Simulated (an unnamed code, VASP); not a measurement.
## HfB2: VASP beside the unnamed code

```
Hf B
1.0
     3.10311    0.00000    0.00000
    -1.55155    2.68737    0.00000
     0.00000    0.00000    3.42219
Hf B
1 2
Direct
  0.00000 0.00000 0.00000
  0.33333 0.66667 0.50000
  0.66667 0.33333 0.50000
```

The cell comes from a database or a generator and needn't be the stable form of this composition.

Alike in both runs: functional LDA; k mesh 15 × 15 × 12; occupations gaussian, width 0.1 eV; no spin polarisation.

The unnamed code relaxed the structure, and its values are those at the end. VASP's run is a single point on that final structure, the one shown.

|  | VASP | unnamed code |
| --- | --- | --- |
| version | VASP 6.6.1 | unnamed code |
| potentials or method | VASP PAW LDA potentials, release 64 (Hf_pv, B) | scalar-relativistic, plane waves, PAW |
| plane-wave cutoff (eV) | 520 | 420 |
| valence electrons in the cell | 16 | 32 |

The unnamed code gave:

```
gap on the k mesh at the Fermi level (eV) : none
pressure (GPa)                            : 0.0
```

Problem. Estimate VASP's values.

Solution. gap on the k mesh at the Fermi level (eV): none; pressure (GPa): 0.7.

A gap of «none» marks a metal or a gap that the smearing closes. The two sets of potentials don't hold the same shells in valence.

The runs have no spin-orbit coupling, so splittings on Hf are missing.

Run times:

|  | VASP | unnamed code |
| --- | --- | --- |
| wall time | not given | 11 s |
| run on | 1 core | 2 threads |
| processor | Intel Xeon 6975P-C (Granite Rapids) | Intel Xeon Platinum 8488C (Sapphire Rapids) |
| launch command | `mpirun -np 1 vasp_std > vasp.out` | `dft run input.yaml --threads 2 --pin off --max-ram 5120MiB --backend cpu --events-out ev --progress --plain --runs-dir out` |

Each time is that of a single run on a shared host, so it is rough. The unnamed code's time covers its whole relaxation, of 5 steps. The unnamed code was a development build.
